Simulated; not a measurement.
# K3ClO: the band gap up the ladder of functionals

The task here is to estimate one member of a computed series from the others.

The runs shown are made with an electronic-structure code. PAW datasets, plane waves. No spin polarisation and no zero-point or thermal motion.

## The cell

The cell was relaxed beforehand with r2SCAN.

Space group Pm-3m (No. 221), cubic; a = 5.138 Å in the conventional setting, 27.13 Å³ an atom. K has 2 O at 2.57 Å and 4 Cl at 3.63–3.64 Å; Cl has 12 K at 3.63–3.64 Å; O has 6 K at 2.57 Å.

Structure file:

```cif
data_structure
_symmetry_space_group_name_H-M 'Pm-3m'
_symmetry_Int_Tables_number 221
_cell_length_a 5.1382
_cell_length_b 5.1382
_cell_length_c 5.1382
_cell_angle_alpha 90.000
_cell_angle_beta 90.000
_cell_angle_gamma 90.000
_cell_volume 135.65
loop_
_atom_site_label
_atom_site_type_symbol
_atom_site_symmetry_multiplicity
_atom_site_Wyckoff_symbol
_atom_site_fract_x
_atom_site_fract_y
_atom_site_fract_z
_atom_site_occupancy
K1 K 3 c 0.50000 0.50000 0.00000 1
Cl1 Cl 1 a 0.00000 0.00000 0.00000 1
O1 O 1 b 0.50000 0.50000 0.50000 1
```

The first run:

File input.yaml:

```yaml
crystal:
  lattice:
    - [5.1381048611, 0.0, 0.0204430082]
    - [0.0, 5.1382217237, 0.0]
    - [-0.0204587936, 0.0, 5.1381544053]
  atoms:
    - { symbol: K, position: [0.0141275854, 0.0, 0.5000383841] }
    - { symbol: K, position: [0.0142648535, 0.5, 1.0001096872] }
    - { symbol: K, position: [0.5144468621, 0.0, -0.0001122435] }
    - { symbol: Cl, position: [0.5149344208, 0.5, 0.4999303655] }
    - { symbol: O, position: [0.0145282783, 0.0, 3.38069e-05] }
kpoints:
  mp_grid: { grid: [6, 6, 6] }
  band_path:
    path:
      - [0.0, 0.0, 0.0]
      - [1.478235243702e-36, 0.5, 3.562334586668e-18]
      - [-1.687300613173e-19, 0.5, 0.5]
      - [-1.687300613173e-19, 1.525973332358e-34, 0.5]
      - [0.0, 0.0, 0.0]
      - [-0.5, -3.594992606787e-21, 0.5]
      - [-0.5, 0.5, 0.5]
      - [1.478235243702e-36, 0.5, 3.562334586668e-18]
      - [-0.5, 0.5, 2.552552857029e-17]
      - [-0.5, -3.594992606787e-21, 2.209574954262e-17]
      - [0.0, 0.0, 0.0]
    npoints: 10
hamiltonian:
  xc: pbe
scf:
  occupations: { method: fermi_dirac, width: 0.02 }
  n_extra_bands: 5
output:
  forces: true
  stress: true
  eigenvalues: true
```

Run with:

```
> dft run input.yaml --threads 4 --pin off --max-ram 5529MiB --backend cpu --events-out ev --progress --plain --runs-dir out
```

Among the steps run: PBE band path; Single point with r2SCAN; Single point with HSE06; PBE0 at the same geometry; Single point with LDA; Single point with DDH-PBE0; LC-ωPBE.

One table of the session follows, with a row left open; its other results are not shown here.

| level | gap (eV) |
| --- | --- |
| PBE | 1.03 |
| r2SCAN | 1.43 |
| HSE06 | 2.25 |
| PBE0 | 2.98 |
| LDA | ? |
| DDH-PBE0 | 3.92 |
| LC-ωPBE | 7.59 |

Q: Estimate the row for LDA from the others.

As computed: gap (eV): 0.82. In the column «gap (eV)» it is the lowest.

Meshes: PBE 6×6×6, r2SCAN 6×6×6, HSE06 4×4×4, PBE0 4×4×4, LDA 6×6×6, DDH-PBE0 4×4×4, LC-ωPBE 4×4×4.

In words: The gap runs from 0.82 eV (LDA) to 7.59 eV (LC-ωPBE). Against HSE06, PBE is short by 1.22 eV, at 46 % of it, and r2SCAN 63 %. PBE0 lies 0.73 eV above HSE06, which differs from it by screening the long-range exchange.

Caveats from the session: Warnings in the runs' records: stress scf threshold loose, stress exchange threshold loose.

Run times: 7 timed runs behind this (inputs of 5 atoms) took 16 s to 5.5 min of wall time each (median 2.6 min), on 4 threads of Arm Neoverse N1. Among them: LDA single point, 16 s; PBE band structure, 20 s; r2SCAN single point, 37 s; LC-wPBE single point, 2.6 min; HSE06 single point, 3.1 min; PBE0 single point, 3.2 min. Each time covers all that its run computed. The hosts were shared, so the times are rough. The program was a development build.
